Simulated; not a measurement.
EuZn2P2:

```
Eu Zn P
1.0
     4.06419    0.00000    0.00000
    -2.03209    3.51969    0.00000
     0.00000    0.00000    6.91073
Eu Zn P
1 2 2
Direct
  0.00000 0.00000 0.00000
  0.33333 0.66667 0.63406
  0.66667 0.33333 0.36594
  0.33333 0.66667 0.27023
  0.66667 0.33333 0.72977
```

The cell is a database's computed one.

Alike in all runs: program unnamed; functional PBEsol; potentials or basis built-in PAW; cutoff 420 eV (not typed: the program's choice for these potentials); k mesh 8 × 8 × 4; occupations fermi-dirac, width 0.05 eV.

The same cell was started in several ways:

```csv
start,free energy over the lowest (meV/atom),net moment (μB),site or absolute moments (μB),gap
"collinear spin, ferromagnetic start of up to 7 μB",0.0,6.99,Eu +6.72; Zn +0.00; P -0.02,none (metal or under the smearing width)
"collinear spin, random start of up to 7.07 μB",0.0,-6.99,Eu -6.72; Zn -0.00; P +0.02,none (metal or under the smearing width)
no spin polarisation,1398.9,-,-,none (metal or under the smearing width)
"collinear spin, ferromagnetic start of up to 8.5 μB",0.0,6.99,Eu +6.72; Zn +0.00; P -0.02,none (metal or under the smearing width)
```

Allowing spin polarisation gains 1399 meV/atom. A still lower state may exist.

Caveats: without U or exact exchange the f levels are misplaced, which can close gaps and shift moments and volumes; spin-orbit coupling is left out, which moves the levels of the heavy elements (some runs); a cell with one magnetic atom can't hold antiferromagnetic order, which such compounds often take (some runs).

Cost: 4 timed runs behind this (PBEsol single point; inputs of 5 atoms) took 3.1 to 7 s of wall time each, on 2 threads of Intel Xeon 6975P-C (Granite Rapids). Launch command: `dft run input.yaml --threads 2 --pin off --max-ram 5632MiB --backend cpu --events-out ev --progress --plain --runs-dir out`. The hosts were shared, and the program was a development build.
